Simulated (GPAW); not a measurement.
Runs of GPAW 26.7.0 on CdS (Hawleyite). It takes space group F-43m (No. 216, cubic). The conventional cell has a = 5.833 Å, b = 5.833 Å, c = 5.833 Å, α = 90.00°, β = 90.00°, γ = 90.00°. Around Cd (site symmetry -43m) lie 4 S at 2.53 Å. Around S (site symmetry -43m) lie 4 Cd at 2.53 Å. 

| task | level | potentials or basis | spin | cell | k mesh | smearing | optimizer | fmax | max steps | convergence | eigensolver | gap on the mesh (eV) | pressure (GPa) | relaxed volume (Å³/atom) |
| --- | --- | --- | --- | --- | --- | --- | --- | --- | --- | --- | --- | --- | --- | --- |
| relaxation of cell and atoms | PBEsol+D3(BJ) | PAW data sets generated in the run's folder for this functional, pw | off | relaxed | 8 × 8 × 8 | fermi-dirac 0.05 eV | BFGS | 0.02 eV/Å | 40 | density=1e-05 forces=0.0001 | - | 1.06 | 0.1 | (a) |
| relaxation of cell and atoms | BLYP+D3(BJ) | PAW data sets generated in the run's folder for this functional, pw | off | relaxed to 5 GPa | 8 × 8 × 8 | fermi-dirac 0.05 eV | LBFGS | 0.02 eV/Å | 60 | density=1e-05 forces=0.0001 | davidson | 1.21 | 5.0 | - |
| relaxation of cell and atoms | RPBE+D3(BJ) | the program's PAW data sets (release 1.2.1) made for this functional, pw | off | relaxed | 8 × 8 × 8 | fermi-dirac 0.05 eV | BFGS | 0.01 eV/Å | 40 | density=1e-05 forces=0.0001 | - | (c) | 0.0 | 23.25 |
| relaxation of cell and atoms | revPBE+D4 | the program's PAW data sets (release 1.2.1) made for this functional, pw | off | relaxed | 8 × 8 × 8 | fermi-dirac 0.05 eV | LBFGS | 0.05 eV/Å | 60 | density=1e-05 forces=0.0001 | - | (b) | 0.1 | - |
| relaxation of cell and atoms | BLYP+D4 | PAW data sets generated in the run's folder for this functional, pw | off | relaxed | 8 × 8 × 8 | fermi-dirac 0.05 eV | BFGS | 0.02 eV/Å | 40 | density=1e-05 forces=0.0001 | davidson | 1.02 | 0.0 | 25.40 |
| single point | RPBE | the program's PAW data sets (release 1.2.1) made for this functional, pw | off | as given | 8 × 8 × 8 | gaussian 0.05 eV | - | - | - | - | - | 1.31 | 4.8 | - |
| relaxation of cell and atoms | BLYP | PAW data sets generated in the run's folder for this functional, pw | off | relaxed to 1 GPa | 8 × 8 × 8 | fermi-dirac 0.05 eV | BFGS | 0.01 eV/Å | 100 | density=1e-05 forces=0.0001 | davidson | 0.89 | 1.0 | - |
| band structure | r2SCAN | GPAW PAW data sets (gpaw-data 1.2.1), pw | SOC, no magnetisation | as given | 6 × 6 × 6 | fermi-dirac 0.05 eV | - | - | - | - | - | 1.54 | (d) | - |

Alike in all rows: cutoff (eV) 600.

**Question.** Estimate the missing entries.

**Answer.** (a) 23.89; (b) 1.26; (c) 1.44; (d) 1.4.

Caveats: the real-space grid changes only in steps as the cell moves (some runs); the relaxation stopped at its first step, so nothing moved (some runs); spin-orbit coupling was added after a scalar SCF, so levels and gaps hold it while energy, forces, pressure and moments don't (some runs); this program's spin-orbit splittings come out too wide for heavy elements (some runs); the PAW data sets were made with another functional, which shifts forces and pressure a little (some runs).

A k mesh can miss the band edges, and rows without SOC leave out spin-orbit coupling on Cd.

Runs at the PBE level aren't shown here.

Timing: 8 timed runs behind this (inputs of 2 atoms) needed 18 s to 3 min of wall time each (median 63 s), on one thread of Arm Neoverse V1. Of these: RPBE single point, 18 s; revPBE+D4 cell relaxation, 20 s; BLYP+D3(BJ) cell relaxation, 62 s; RPBE+D3(BJ) cell relaxation, 64 s; BLYP+D4 cell relaxation, 88 s; r2SCAN band structure, 3 min. Each time covers all that its run computed. The hosts were shared with other jobs, which can slow a run.
